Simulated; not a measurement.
# GdFeAsO (P4/nmm): reference runs

Reference runs on GdFeAsO: the cell as given and a disturbed copy.

All numbers are computed with an electronic-structure code; they aren't measurements. Logs are shortened: lines on timing, memory, paths and dates and some standing lists are left out, and cuts for length are marked.

### Step 1. The structure

It takes space group P4/nmm (No. 129, tetragonal). Conventional cell: a = 3.997 Å, b = 3.997 Å, c = 9.111 Å, α = 90.00°, β = 90.00°, γ = 90.00°. Gd (site symmetry 4mm) is surrounded by 4 O at 2.29 Å. As (site symmetry 4mm) is surrounded by 4 Fe at 2.60 Å. Fe (site symmetry -4m2) has 4 As at 2.60 Å and 4 Fe at 2.83 Å as nearest neighbours. O (site symmetry -4m2) is surrounded by 4 Gd at 2.29 Å.

The cell is a database's computed one.

### Step 2. Single point, PBE, collinear spin, ferromagnetic start

Contents of input.yaml:

```yaml
crystal:
  lattice:
    - [3.996524, 0.0, 0.0]
    - [0.0, 3.996524, 0.0]
    - [0.0, 0.0, 9.110606]
  atoms:
    - { symbol: Gd, position: [0.0, 0.5, 0.377159], spin: 7.0 }
    - { symbol: Gd, position: [0.5, 0.0, 0.622841], spin: 7.0 }
    - { symbol: As, position: [0.5, 0.0, 0.182863] }
    - { symbol: As, position: [0.0, 0.5, 0.817137] }
    - { symbol: Fe, position: [0.5, 0.5, 0.0], spin: 3.0 }
    - { symbol: Fe, position: [0.0, 0.0, 0.0], spin: 3.0 }
    - { symbol: O, position: [0.5, 0.5, 0.5] }
    - { symbol: O, position: [0.0, 0.0, 0.5] }
hamiltonian:
  xc: pbe
  pseudopotentials: { kind: paw }
magnetization:
  spin_polarized: true
kpoints:
  mp_grid: { grid: [7, 7, 3] }
scf:
  occupations: { method: fermi_dirac, width: 0.05 }
output:
  forces: true
  stress: true
  eigenvalues: true
  write_density: true
  write_potential: true
  elf: true
  volumetric_format: npy
```

Potentials or basis: built-in PAW.

On the command line:

```sh
$ dft run input.yaml --threads 4 --pin off --max-ram 10240MiB --backend cpu --events-out ev --progress --plain --runs-dir out
```

Output:

```text
Warning: RAYON_NUM_THREADS=4 ignored (pool sized by the plan → 4); use --threads N
Engine: dft, x86_64-unknown-linux-gnu
Pseudopotentials: kind: paw
Pseudopotential: Gd, paw, valence charge 18, recommended cutoff 420 eV (normal), Gd.paw
Pseudopotential: As, paw, valence charge 15, recommended cutoff 420 eV (normal), As.paw
Pseudopotential: Fe, paw, valence charge 16, recommended cutoff 420 eV (normal), Fe.paw
Pseudopotential: O, paw, valence charge 6, recommended cutoff 420 eV (normal), O.paw
Functional definition: PBE
  parameter kappa = 0.804
  parameter beta = 0.06672455060314922
  exchange = pbe_x(kappa = kappa, mu = beta*pi^2/3)
  correlation = pbe_c(beta = beta)
Crystal: 8 atoms, lattice volume = 145.516 Å³
Basis set: ecut = 420 eV, 2855 PW (Γ), exchange–correlation on 54×54×128 points (8 copies of the dense FFT grid, shifted against one another)
Bands: 78, of which v1, the nominal top of the filled ones, is band 55 counted from 1 (54 counted from 0)
Symmetry: 16 space group operations
Space group: P4/nmm (ITA 129), of the structure as read, at distance tolerance 5.3e-5 Å
Magnetic group: BNS 129.411 (UNI 1071), of the structure as read, at distance tolerance 5.3e-5 Å
k-points: 20 of 147
Non-local potential: Gd, projectors of the file, l = 0: 3, l = 1: 2, l = 2: 2, l = 3: 3
Non-local potential: As, projectors of the file, l = 0: 2, l = 1: 2, l = 2: 3, l = 3: 1
Non-local potential: Fe, projectors of the file, l = 0: 3, l = 1: 2, l = 2: 3, l = 3: 1
Non-local potential: O, projectors of the file, l = 0: 2, l = 1: 2, l = 2: 1
PAW form: soft (Blöchl's): semilocal exchange-correlation on the pseudo side does not see the compensation charge
PAW one-centre angular grid: Gd, 590 points (default); XC on 64 Gauss nodes
PAW one-centre angular grid: As, 590 points (default); XC on 64 Gauss nodes
PAW one-centre angular grid: Fe, 590 points (default); XC on 64 Gauss nodes
PAW one-centre angular grid: O, 110 points (default); XC on 64 Gauss nodes
Initial density: superposition of atomic densities (chi_scale 0.1, normalization cell, long waves kept (reshape's long-wave potential 0.30 eV rms))
Starting moments: Σ|m| = 20 μB on 4 of 8 sites
Initial wavefunctions: pseudopotential atomic-orbital guess
Functional: x = pbe(κ = 0.804, μ = 0.2195149727645171), c = pbe(β = 0.06672455060314922)
[... 29 lines left out ...]
SCF iter  26: F=—  HF=-38480.843825 eV  |F-HF|=—  |Δ(HF+E_count)|=   6.48e-7  Δρ=3.83e-5 (↑3.83e-5 ↓1.91e-5)  dr2=5.30e-6  dr2_m=2.62e-7  M=8.006 μB ∫|m|=20.031 μB  β_m=0.79  ethr=5.87e-9  ⟨swp⟩=2.0  Hψ=5258  notcnv=0  defer=336
SCF iter  27: F=—  HF=-38480.843824 eV  |F-HF|=—  |Δ(HF+E_count)|=   1.28e-7  Δρ=2.95e-5 (↑2.95e-5 ↓1.08e-5)  dr2=2.75e-6  dr2_m=1.54e-7  M=8.006 μB ∫|m|=20.031 μB  β_m=0.78  ethr=4.82e-9  ⟨swp⟩=1.1  Hψ=3127  notcnv=0  defer=335
SCF iter  28: F=—  HF=-38480.843824 eV  |F-HF|=—  |Δ(HF+E_count)|=   1.79e-7  Δρ=2.95e-6 (↑2.95e-6 ↓2.55e-6)  dr2=7.01e-8  dr2_m=8.09e-10  M=8.006 μB ∫|m|=20.031 μB  β_m=0.66  ethr=2.50e-9  ⟨swp⟩=2.0  Hψ=3521  notcnv=0  defer=335
SCF iter  29: F=-38480.843824 eV  HF=-38480.843824 eV  |F-HF|=2.12e-8  |Δ(HF+E_count)|=   1.51e-8  Δρ=3.26e-6 (↑3.26e-6 ↓1.17e-6)  dr2=2.65e-8  dr2_m=2.15e-9  M=8.006 μB ∫|m|=20.031 μB  ethr=6.37e-11  ⟨swp⟩=13.6  Hψ=22403  notcnv=0
SCF 1 converged in 29 iterations: F = -38480.843824 eV  dr2 = 2.65e-8
WARN: an SCF from ferrimagnetic starting moments (7.00, 7.00, 0.00, 0.00, 3.00, -3.00, 0.00, 0.00 Bohr magnetons, atom by atom) was not made, by what the run has read of turns of its moments that order reads lower: the deck asks for what bars it, or types moments that do (magnetization.spin_polarized, in the input reference, names some of the keys), or the run goes by scf.lower_state_search: light, the default, which as a rule tries one only behind a close that has lost an order of both signs, or on which an open d or half-filled 4f shell of a PAW file has lost a moment that was set nearer to Hund's than to what is left; or, under a Hubbard U, one that names an f shell that the input leaves bare beside given moments, or a larger moment for a shell of low spin that is given one. standard, with a start from the atoms, tries one behind each close (in a relaxation, ahead of its steps or at their end). To set out from that order, type those moments (crystal.atoms[].spin; where shells were raised to Hund's moment, beside crystal.symmetry.detect: false) under scf.lower_state_search: light. The bands of the close that named these starting moments, or of the one ahead of a search that led to it (under cold or Methfessel-Paxton smearing those of the Gaussian ahead of it) read a cost of -15.27 meV for the turn to them, carried on from a small turn (-35.91 by the pairs of d shells alone)
SCF converged after 29 iterations
Magnetization: 8.0061 μB (59.0031 up, 50.9969 down)
Absolute magnetization: 20.0355 μB (∫|ρ↑−ρ↓|, with the PAW one-centre terms)
Spin contamination: 6.1266 ħ² per cell (⟨S²⟩ above its minimum at these occupations)
Per-site moments (μB) at R_I (Å): [(6.759460599046298, 0.9447565823658707), (6.759460599046297, 0.9447565823658705), (0.006087297329502955, 1.0731806348670312), (0.006087297329500673, 1.0731806348670312), (-2.8664135194169864, 1.0731806348670312), (-2.8664135194169886, 1.0731806348670312), (0.0028808115322597233, 0.9447565823658705), (0.0028808115322598374, 0.9447565823658705)]
Free energy (F): -38480.843824 eV
Harris-Foulkes:  -38480.843824 eV  (|F-HF|=2.12e-8)
Internal energy: -38480.790445 eV  (E = F + TS)
E sigma→0 (E₀):  -38480.817135 eV
Entropy (-TS):   -0.053379 eV (-6.672 meV/atom)
Fermi energy:    12.027202 eV
--- Per-component energies (eV) ---
  E_band       = -1061.959170
  E_kinetic    = 2047.350965
  E_local      = -13602.819363  (includes V_loc(G=0)·N_el)
  E_nonlocal   = -214.557513
  E_hartree    = 6141.335802
  E_xc         = -1003.692921
  E_vxc        = -1150.060474  (∫ρ·V_xc dr)
  E_paw        = -19625.832939  (= ΣΔE_a)
  E_vpaw       = -424.535777  (= ΣTr[D̂ρ^β])
  E_aug_tail   = 0.006541  (compensation charges beyond the density's cutoff)
  E_ewald      = -12222.581017
  E_smearing   = -0.053379  (= −TS)
  E_closure    = -0.000000  (closes the sum)
  Σ components = -38480.843824   (vs F -38480.843824, Δ=0.00e0)
--- Forces (eV/Å), atoms counted from 1 ---
  atom   1  Gd     0.00000000     0.00000000    -0.22039439
  atom   2  Gd     0.00000000     0.00000000     0.22039439
  atom   3  As     0.00000000     0.00000000    -1.26085256
  atom   4  As     0.00000000     0.00000000     1.26085256
  atom   5  Fe     0.00000000     0.00000000     0.00000000
  atom   6  Fe     0.00000000     0.00000000     0.00000000
  atom   7  O      0.00000000     0.00000000     0.00000000
  atom   8  O      0.00000000     0.00000000     0.00000000
  max |Σ_I F_I| component: 2.78e-17 eV/Å
--- Stress (GPa, compression-positive) ---
       -7.107045       0.000000       0.000000
        0.000000      -7.107045       0.000000
        0.000000       0.000000      -6.289872
  P = ⅓ Tr σ = -6.8347 GPa (-68.347 kbar)
--- Band table (eV; the first three rows and the last of 40) ---
  k-point 0 ↑: bands = ["-73.3960", "-73.3842", "-39.5841", "-39.5703", "-39.5061", "-39.5061", "-39.4401", "-39.4401", "-32.6108", "-32.5543", "-23.0595", "-23.0590", "-23.0567", "-23.0566", "-23.0348", "-23.0348", "-23.0348", "-23.0348", "-23.0187", "-23.0187", "-10.7565", "-10.1243", "-10.1243", "-9.9588", "-9.8842", "-9.8842", "-6.0191", "-5.6600", "0.8315", "1.4567", "6.6692", "7.1133", "7.1133", "7.3565", "7.6175", "7.6229", "7.6229", "7.9581", "7.9992", "7.9992", "8.0183", "8.0183", "8.0280", "8.0399", "8.0618", "8.0736", "8.0736", "8.1257", "8.2360", "9.3723", "9.3723", "9.7019", "10.0748", "10.0748", "10.6147", "10.6147", "10.8237", "12.0161", "12.2233", "12.6238", "12.9619", "12.9619", "13.4978", "13.5125", "14.0259", "14.1757", "14.1757", "14.9940", "15.2033", "15.4097", "16.1467", "16.5051", "16.6168", "17.5105", "17.5105", "17.7431", "18.1747", "18.1747"]
  k-point 1 ↑: bands = ["-73.3960", "-73.3842", "-39.5842", "-39.5703", "-39.5060", "-39.5060", "-39.4402", "-39.4402", "-32.6108", "-32.5543", "-23.0595", "-23.0590", "-23.0567", "-23.0566", "-23.0348", "-23.0348", "-23.0348", "-23.0348", "-23.0187", "-23.0187", "-10.7564", "-10.1243", "-10.1243", "-9.9591", "-9.8842", "-9.8842", "-6.0191", "-5.6595", "0.8025", "1.5001", "6.4037", "7.1132", "7.1132", "7.3556", "7.6234", "7.6234", "7.8248", "7.9582", "7.9819", "8.0003", "8.0003", "8.0182", "8.0182", "8.0398", "8.0627", "8.0716", "8.0716", "8.1234", "8.6500", "9.4086", "9.4086", "9.4338", "9.9693", "9.9693", "10.6980", "10.6980", "10.8238", "12.0725", "12.2724", "12.3227", "12.9701", "12.9701", "13.4968", "13.5125", "14.1288", "14.1288", "14.3728", "14.9901", "15.0689", "15.1257", "16.2090", "16.6239", "16.7404", "17.2573", "17.4651", "17.4651", "18.4316", "18.4316"]
  k-point 2 ↑: bands = ["-73.3954", "-73.3848", "-39.5834", "-39.5710", "-39.5030", "-39.5028", "-39.4436", "-39.4434", "-32.6065", "-32.5555", "-23.0593", "-23.0589", "-23.0568", "-23.0567", "-23.0348", "-23.0348", "-23.0348", "-23.0348", "-23.0186", "-23.0186", "-10.7724", "-10.2560", "-10.1096", "-9.9440", "-9.9190", "-9.8931", "-5.8958", "-5.5829", "0.9236", "1.5113", "6.7525", "7.1379", "7.1549", "7.2786", "7.5726", "7.6074", "7.7759", "7.9579", "7.9899", "7.9909", "8.0028", "8.0147", "8.0192", "8.0268", "8.0543", "8.1024", "8.1540", "8.1869", "8.2731", "9.2158", "9.4920", "9.5400", "9.6636", "10.0943", "10.1848", "10.5837", "10.9153", "12.0506", "12.1990", "12.3904", "12.8657", "13.3363", "13.3501", "13.4743", "13.6283", "14.0622", "14.6617", "15.3166", "15.3922", "15.7694", "16.0181", "16.4048", "17.0556", "17.1145", "17.4665", "17.6024", "17.8289", "17.9291"]
  k-point 19 ↓: bands = ["-76.6304", "-76.6299", "-42.7377", "-42.7371", "-42.6808", "-42.6780", "-42.6165", "-42.6137", "-29.5355", "-29.5316", "-23.0545", "-23.0545", "-23.0510", "-23.0510", "-23.0383", "-23.0382", "-23.0376", "-23.0376", "-23.0223", "-23.0223", "-9.4529", "-9.4212", "-7.9922", "-7.9562", "-7.8262", "-7.8038", "-4.2601", "-4.2298", "1.8643", "1.9042", "6.8414", "6.9805", "7.4700", "7.5208", "8.4881", "8.6104", "8.6442", "8.9352", "8.9701", "9.0105", "9.0491", "9.0653", "9.1406", "9.1897", "9.5390", "9.7746", "9.9766", "9.9791", "10.2002", "10.5783", "11.2069", "11.3468", "13.1244", "13.1446", "13.1451", "13.1763", "13.1771", "13.1831", "13.2560", "13.2562", "13.3051", "13.3344", "13.4602", "13.4696", "13.4827", "13.4920", "14.8719", "14.9974", "15.4139", "15.5596", "16.3916", "16.5097", "17.1506", "17.3596", "18.4229", "18.8347", "19.1288", "19.1823"]
```

It took 14 s on 4 threads of Intel Xeon Platinum 8559C (Emerald Rapids), shared host; peak memory 0.98 GiB.

What came out:

```
Free energy            : -38480.8438 eV
Pressure               : -6.8 GPa
Largest force          : 1.261 eV/Å
Band gap on the k mesh : none (metal or under the smearing width)
Net moment             : 8.01 μB per cell
Absolute moment        : 20.04 μB per cell
Site moments           : Gd +6.76; As +0.01; Fe -2.87; O +0.00 μB
```

Forces on the atoms (eV/Å):
```
Gd   0.000  0.000 -0.220
Gd   0.000  0.000  0.220
As   0.000  0.000 -1.261
As   0.000  0.000  1.261
Fe   0.000  0.000  0.000
Fe   0.000  0.000  0.000
O    0.000  0.000  0.000
O    0.000  0.000  0.000
```

Levels at points of the mesh, in eV from the Fermi level:
Spin up:
```csv
k point,band 56,band 57,band 58,band 59,band 60,band 61,band 62,band 63
"(0.00, 0.00, 0.00)",-1.41,-1.20,-0.01,0.20,0.60,0.93,0.93,1.47
```
Spin down:
| k point | band 49 | band 50 | band 51 | band 52 | band 53 | band 54 |
| --- | --- | --- | --- | --- | --- | --- |
| (0.00, 0.00, 0.00) | -0.87 | -0.03 | 0.95 | 0.95 | 1.05 | 1.06 |

Caveat: the magnetic or orbital state may not be the lowest; spin-orbit coupling is left out, which moves the levels of the heavy elements; without U or exact exchange the f levels are misplaced, which can shift volumes; only a ferromagnetic start was run, and an antiferromagnetic order may lie lower in energy; forces of over 1 eV/Å show positions far from the minimum, so gaps and moduli don't describe the material at rest; the starting moments weren't kept. The state reached can hang on the start; a lower one may exist.

### Step 3. Single point, PBE, collinear spin, ferromagnetic start (atoms moved at random, drawn with an rms of 0.05 Å)

Contents of input.yaml:

```yaml
crystal:
  lattice:
    - [3.996524, 0.0, 0.0]
    - [0.0, 3.996524, 0.0]
    - [0.0, 0.0, 9.110606]
  atoms:
    - { symbol: Gd, position: [-0.002778, 0.50121, 0.378835], spin: 7.0 }
    - { symbol: Gd, position: [0.494833, -0.002132, 0.627501], spin: 7.0 }
    - { symbol: As, position: [0.501625, 0.004035, 0.184419] }
    - { symbol: As, position: [-0.009948, 0.500767, 0.814595] }
    - { symbol: Fe, position: [0.51376, 0.508842, 0.001398], spin: 3.0 }
    - { symbol: Fe, position: [-0.001012, 0.007357, 1.5e-05], spin: 3.0 }
    - { symbol: O, position: [0.492057, 0.489704, 0.501709] }
    - { symbol: O, position: [3.9e-05, -0.003668, 0.499749] }
hamiltonian:
  xc: pbe
  pseudopotentials: { kind: paw }
magnetization:
  spin_polarized: true
kpoints:
  mp_grid: { grid: [7, 7, 3] }
scf:
  occupations: { method: fermi_dirac, width: 0.05 }
output:
  forces: true
  stress: true
  eigenvalues: true
  write_density: true
  write_potential: true
  elf: true
  volumetric_format: npy
```

Potentials or basis: built-in PAW.

On the command line:

```sh
$ dft run input.yaml --threads 4 --pin off --max-ram 10240MiB --backend cpu --events-out ev --progress --plain --runs-dir out
```

It took 83 s on 4 threads of Intel Xeon Platinum 8559C (Emerald Rapids), shared host; peak memory 1.9 GiB.

It converged, with:

| Item | Value |
| --- | --- |
| Free energy | -38480.7738 eV |
| Pressure | -7.2 GPa |
| Largest force | 1.419 eV/Å |
| Band gap on the k mesh | none (metal or under the smearing width) |
| Net moment | 7.99 μB per cell |
| Absolute moment | 20.06 μB per cell |
| Site moments | Gd +6.75; As +0.01, +0.00; Fe -2.86, -2.88; O +0.00 μB |

Forces on the atoms (eV/Å):
```
Gd  -0.066 -0.154 -0.128
Gd   0.030 -0.102 -0.129
As  -0.011  0.014 -1.357
As   0.209  0.050  1.402
Fe  -0.165 -0.055  0.002
Fe  -0.021 -0.055 -0.021
O    0.210  0.292  0.058
O   -0.185  0.009  0.172
```

Stress tensor (GPa, compression positive):
```
-7.48  0.00 -0.07
 0.00 -7.37  0.06
-0.07  0.06 -6.71
```

Levels at points of the mesh, in eV from the Fermi level:
Spin up:
| k point | band 55 | band 56 | band 57 | band 58 | band 59 | band 60 | band 61 | band 62 | band 63 | band 64 |
| --- | --- | --- | --- | --- | --- | --- | --- | --- | --- | --- |
| (0.00, 0.00, 0.00) | -1.39 | -1.37 | -1.17 | -0.02 | 0.21 | 0.57 | 0.94 | 0.95 | 1.49 | 1.50 |
Spin down:
```csv
k point,band 47,band 48,band 49,band 50,band 51,band 52,band 53,band 54,band 55,band 56
"(0.00, 0.00, 0.00)",-1.05,-0.85,-0.85,-0.04,0.94,0.95,1.08,1.10,1.14,1.22
```

Caveat: spin-orbit coupling is left out, which moves the levels of the heavy elements; without U or exact exchange the f levels are misplaced, which can shift volumes; only a ferromagnetic start was run, and an antiferromagnetic order may lie lower in energy; the starting moments weren't kept. The state reached can hang on the start; a lower one may exist.
